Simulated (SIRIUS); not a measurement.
**CaS (Oldhamite) under changes of volume**

One of the cells (22.979 Å³/atom); the others are scaled copies at fixed shape and fractional positions:

```
CELL_PARAMETERS angstrom
0.00000 2.84300 2.84300
2.84300 0.00000 2.84300
2.84300 2.84300 0.00000
ATOMIC_POSITIONS crystal
Ca 0.00000 0.00000 0.00000
S 0.50000 0.50000 0.50000
```

| Quantity | Value |
| --- | --- |
| Program | SIRIUS 7.12.0 |
| Functional | PBEsol |
| Potentials or basis | all-electron FP-LAPW |
| Cutoff | 158 eV |
| Basis | apw+lo standard |
| k mesh | 8 × 8 × 8 |
| Occupations | fermi-dirac, width 0.05 eV |
| Spin | no spin polarisation |

| volume (Å³/atom) | energy over the lowest point (meV/atom) | gap on the mesh (eV) |
| --- | --- | --- |
| 21.600 | 4.69 | 2.07 |
| 22.060 | 0.42 | 2.12 |
| 22.519 | 0.00 | 2.18 |
| 22.979 | 3.21 | 2.23 |
| 23.439 | 9.38 | 2.27 |
| 23.898 | 18.44 | 2.32 |
| 24.358 | ? | ? |

What does the run at 24.358 Å³/atom give?

Energy over the lowest point 30.01 meV/atom; gap on the mesh 2.35 eV.

Worked out: A Birch-Murnaghan fit of order 3 (a polynomial in V^(-2/3)) to the other rows has its minimum at 22.33 Å³/atom with B0 = V·E''(V) = 62 GPa and B' = 4.5. It gives 29.97 meV/atom at 24.358 Å³/atom, against the run's 30.01. A straight line through the other rows of the gap, of slope 2.47 eV per unit of ln V, extrapolates to 2.37 eV, against the run's 2.35.

Energies are extrapolated to zero smearing.

A mesh can miss the band edges.

Run times: 7 timed runs behind this (PBEsol equation of state; inputs of 2 atoms) needed 28 to 31 s of wall time each (median 31 s), on one thread of Intel Xeon Platinum 8488C (Sapphire Rapids). The hosts were shared with other jobs, which can slow a run.
